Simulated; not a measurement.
**LiIn: frozen-core PAW against all-electron methods**

```
Li In
1.0
     0.00000    3.40750    3.40750
     3.40750    0.00000    3.40750
     3.40750    3.40750    0.00000
Li In
2 2
Direct
  0.50000 0.50000 0.50000
  0.75000 0.75000 0.75000
  0.00000 0.00000 0.00000
  0.25000 0.25000 0.25000
```

Atoms are numbered in the order listed.

Structure from Materials Project entry mp-22460 (possibly hypothetical), not relaxed further.

No spin–orbit coupling, which matters for the heavy atoms here.

Methods: DFT, r2SCAN, PAW with the program's default frozen-core files, scalar-relativistic; DFT, r2SCAN, all-electron PAW with datasets made for the crystal, scalar-relativistic; DFT, r2SCAN, all-electron LAPW, scalar-relativistic.

For PAW: a Γ-centred 9×9×9 k mesh, Fermi–Dirac smearing of 0.05 eV, cutoff 500 eV, no spin polarisation; the PAW files were made with PBE, and the program remakes their frozen cores for this functional. The crystal-made all-electron datasets (AE datasets) take a cutoff of 240 eV at this cell. LAPW targets a basis error of 1 meV/atom. The runs share mesh, smearing and spin set-up. Plane-wave (PAW) pressures include the program's estimate of the Pulay term.

Stress and pressure are positive in compression.

Levels count from the Fermi level.

```tsv
quantity	PAW	AE datasets	LAPW
pressure (GPa)	0.17	0.19	0.19
highest filled level at K (eV)	-2.639	-2.638	-2.638
lowest empty level at K (eV)	0.108	0.108	0.108
highest filled level at X (eV)	-0.045	-0.045	-0.045
highest filled level at W (eV)	-3.664	-3.664	-3.664
lowest empty level at W (eV)	2.090	2.091	2.091
```

PAW's pressure differs from the LAPW value by -0.02 GPa. Datasets made for the crystal and LAPW share parts of one code, so their agreement isn't an independent check.

Time and hardware: 3 timed runs behind this (inputs of 4 atoms) took 23 to 49 s of wall time each, on one thread (processor not recorded). The program was a development build.
